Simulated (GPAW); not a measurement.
Runs of GPAW 26.7.0 on SnSe2. The structure is trigonal, space group P-3m1 (No. 164). Conventional cell: a = 3.811 Å, b = 3.811 Å, c = 6.136 Å, α = 90.00°, β = 90.00°, γ = 120.00°. Sn (site symmetry -3m) is surrounded by 6 Se at 2.68 Å. Se (site symmetry 3m) has 3 Sn at 2.68 Å as nearest neighbours. 

| task | level | potentials or basis | spin | cell | k mesh | cutoff (eV) | smearing | maxiter | k mesh for the Wannier functions | dis froz max | extra bands | num iter | other keys | mesh quality | gap on the mesh (eV) | pressure (GPa) | largest force (eV/Å) |
| --- | --- | --- | --- | --- | --- | --- | --- | --- | --- | --- | --- | --- | --- | --- | --- | --- | --- |
| wannier90 | AM05 | PAW data sets generated in the run's folder for this functional, pw | off | as given | 8 × 8 × 5 | 600 | fermi-dirac 0.05 eV | 150 | 5 × 5 × 5 | 3 | 4 | 500 | - | not flagged | (a) | 2.6 | 0.48 |
| hybrid scf | TPSSh+D4 | GPAW PAW data sets (gpaw-data 1.2.1), pw | off | as given | 4 × 4 × 2 | 450 | fermi-dirac 0.001 eV | 40 | - | - | - | - | - | coarse | 1.49 | - | - |
| wannier90 | revPBE | the program's PAW data sets (release 1.2.1) made for this functional, pw | off | as given | 8 × 8 × 5 | 600 | fermi-dirac 0.05 eV | 80 | 6 × 6 × 5 | 2 | 8 | 200 | several, not listed | not flagged | (b) | 6.7 | 0.79 |
| relaxation of cell and atoms | r2SCAN+D3(BJ) | GPAW PAW data sets (gpaw-data 1.2.1), pw | off | relaxed | 6 × 6 × 3 | 600 | fermi-dirac 0.05 eV | 150 | - | - | - | - | - | not flagged | 1.04 | 0.0 | 0.01 |
| band structure | PW91 | PAW data sets generated in the run's folder for this functional, pw | SOC, no magnetisation | as given | 6 × 6 × 3 | 600 | fermi-dirac 0.05 eV | 150 | - | - | - | - | - | not flagged | 0.71 | 5.3 | 0.73 |

Question: Estimate the missing entries.

Answer: (a) 0.79; (b) 0.87.

Caveats: some runs use coarse meshes; spin-orbit coupling is left out, which moves the levels of the heavy elements (some runs); this functional lacks dispersion, which binds the layers, so the pressure and a relaxed spacing across them are unreliable (some runs); the PAW data sets were made with another functional, which shifts forces and pressure a little (some runs); exact exchange converges slowly with the k mesh, and this mesh is small (some runs); the scaled meta-GGA exchange is a class typed in the script (some runs); the real-space grid changes only in steps as the cell moves (some runs); an odd mesh through Γ misses points on the zone boundary, where band edges often lie (some runs).

A k mesh can miss the band edges, and rows without SOC leave out spin-orbit coupling on Se, Sn.

Runs at the PBE level aren't shown here.

Run times: 5 timed runs behind this (inputs of 3 atoms) took 1.7 to 34 min of wall time each (median 6.5 min), on one thread of various Arm Neoverse and Intel Xeon processors. Of these: PW91 band structure, 1.7 min; r2SCAN+D3(BJ) cell relaxation, 15 min. This isn't a like-for-like benchmark. The hosts were shared with other jobs, which can slow a run.
